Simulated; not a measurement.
AgI, one cell by several methods

```yaml
crystal:
  lattice:
    - [0.00000, 3.03350, 3.03350]
    - [3.03350, 0.00000, 3.03350]
    - [3.03350, 3.03350, 0.00000]
  atoms:
    - { symbol: Ag, position: [0.00000, 0.00000, 0.00000] }
    - { symbol: I, position: [0.50000, 0.50000, 0.50000] }
```

Atom numbers follow the list: Ag1, I2.

The cell is COD entry 1509386, as deposited and not checked against the literature; nothing was relaxed.

Levels of theory: DFT, PBE, PAW with the program's default frozen-core files, fully relativistic files with spin-orbit coupling; DFT, PBE, all-electron LAPW, Dirac equation with spin-orbit coupling.

For PAW: a Γ-centred 8×8×8 k mesh, Fermi–Dirac smearing of 0.02 eV, cutoff 420 eV, no spin polarisation. LAPW targets a basis error of 0.25 meV/atom. The runs share mesh, smearing and spin set-up. Plane-wave (PAW) pressures include the program's estimate of the Pulay term.

Stress and pressure are positive in compression.

Levels count from the top of the valence band.

PAW results:

```tsv
quantity	PAW
pressure (GPa)	1.80
band gap (eV)	0.359
highest filled level at U (eV)	-1.584
lowest empty level at U (eV)	1.817
highest filled level at K (eV)	-1.584
lowest empty level at K (eV)	1.817
highest filled level at Γ (eV)	-1.293
lowest empty level at Γ (eV)	0.796
```

What does LAPW (all electrons) give for the same quantities?


```json
{"quantity": "pressure (GPa)", "LAPW": "1.81"}
{"quantity": "band gap (eV)", "LAPW": "0.360"}
{"quantity": "highest filled level at U (eV)", "LAPW": "-1.584"}
{"quantity": "lowest empty level at U (eV)", "LAPW": "1.818"}
{"quantity": "highest filled level at K (eV)", "LAPW": "-1.584"}
{"quantity": "lowest empty level at K (eV)", "LAPW": "1.818"}
{"quantity": "highest filled level at Γ (eV)", "LAPW": "-1.293"}
{"quantity": "lowest empty level at Γ (eV)", "LAPW": "0.797"}
```

Run times: of two timed runs behind this (inputs of 2 atoms), the shorter needed 19 s of wall time and the longer 85 s, on one thread of Intel Xeon Platinum 8488C (Sapphire Rapids). Launch command: `dft run input.yaml --threads 1 --pin off --max-ram 2048MiB --backend cpu --events-out ev --progress --plain --runs-dir out`. The hosts were shared, and the program was a development build.
